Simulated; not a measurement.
# Band structure of ScAg

```xyz
2
Lattice="3.4120 0.0000 0.0000 0.0000 3.4120 0.0000 0.0000 0.0000 3.4120" Properties=species:S:1:pos:R:3 pbc="T T T"
Sc    1.7060    1.7060    1.7060
Ag    0.0000    0.0000    0.0000
```

Atom numbers follow the list: Sc1, Ag2.

The cell is COD entry 1509537, as deposited and not checked against the literature; nothing was relaxed.

Level of theory: DFT, PBEsol, all-electron LAPW, scalar-relativistic.

Settings: a Γ-centred 10×10×10 k mesh, Fermi–Dirac smearing of 0.05 eV, basis error target 0.5 meV/atom, no spin polarisation.

Points in fractions of the reciprocal vectors of this cell: Γ (0, 0, 0), X (0, 0.5, 0), M (0.5, 0.5, 0), R (0.5, 0.5, 0.5). The path joins them by straight lines in the order Γ–X–M–Γ–R–X–R–M; legs that retrace an earlier one aren't tabulated. Energies are in eV from the Fermi level.

Question: Metal or insulator at this level of theory?

Answer: No gap opens: metallic or semimetallic.

Question: Tabulate bands 13 to 17, counted from the lowest band of the run, along the path.

Answer: 
```csv
k (1/Å),point,band 13,band 14,band 15,band 16,band 17
0.00,Γ,-4.67,-4.67,0.54,0.54,2.69
0.13,,-4.68,-4.66,0.52,0.54,2.56
0.26,,-4.71,-4.65,0.46,0.50,2.25
0.39,,-4.76,-4.62,0.33,0.37,1.90
0.53,,-4.80,-4.60,-0.13,0.26,1.57
0.66,,-4.57,-4.54,-0.89,0.16,1.32
0.79,,-4.55,-3.82,-1.80,0.09,1.16
0.92,X,-4.55,-3.23,-2.45,0.07,1.11
1.05,,-4.58,-3.09,-2.45,0.13,1.10
1.18,,-4.66,-2.72,-2.45,0.30,1.07
1.32,,-4.78,-2.42,-2.20,0.54,0.98
1.45,,-4.62,-2.34,-1.58,0.79,0.79
1.58,,-4.36,-2.16,-0.92,0.49,0.96
1.71,,-4.19,-1.92,-0.32,0.16,0.97
1.84,M,-4.13,-1.79,-0.01,-0.01,0.89
2.03,,-4.25,-2.11,-0.26,0.07,1.02
2.21,,-4.52,-3.02,-0.30,0.22,1.03
2.40,,-4.79,-4.07,-0.02,0.36,0.96
2.59,,-4.71,-4.69,0.30,0.45,1.17
2.77,,-4.75,-4.65,0.44,0.50,1.79
2.96,,-4.69,-4.66,0.51,0.53,2.43
3.14,Γ,-4.67,-4.67,0.54,0.54,2.69
3.37,,-4.70,-4.66,0.52,0.52,2.25
3.60,,-4.80,-4.66,0.49,0.49,1.55
3.83,,-4.94,-4.48,0.48,0.48,1.35
4.05,,-4.81,-3.55,0.15,0.15,1.75
4.28,,-4.50,-2.47,-0.47,-0.47,2.29
4.51,,-4.23,-1.60,-1.02,-1.02,2.92
4.74,R,-4.11,-1.24,-1.24,-1.24,3.21
4.92,,-4.16,-1.44,-1.17,-1.06,2.92
5.11,,-4.30,-1.84,-1.04,-0.61,2.32
5.30,,-4.55,-2.19,-1.14,-0.06,1.66
5.48,,-4.85,-2.37,-1.65,0.44,1.04
5.67,,-4.76,-2.44,-2.35,0.53,0.81
5.85,,-4.61,-2.97,-2.45,0.19,1.04
6.04,X,-4.55,-3.23,-2.45,0.07,1.11
7.34,R,-4.11,-1.24,-1.24,-1.24,3.21
7.47,,-4.11,-1.29,-1.20,-1.20,3.01
7.61,,-4.12,-1.41,-1.08,-1.08,2.55
7.74,,-4.12,-1.54,-0.88,-0.88,2.02
7.87,,-4.13,-1.65,-0.63,-0.63,1.54
8.00,,-4.13,-1.73,-0.35,-0.35,1.18
8.13,,-4.13,-1.78,-0.11,-0.11,0.96
8.26,M,-4.13,-1.79,-0.01,-0.01,0.89
```

The run behind this (2 atoms in its input) took 9.9 s of wall time on one thread of Intel Xeon 6975P-C (Granite Rapids), with a peak memory of 0.39 GiB. Command: `dft run input.yaml --threads 1 --pin off --max-ram 3072MiB --backend cpu --events-out ev --progress --plain --runs-dir out`. The host was shared, so the time is rough. The program was a development build.
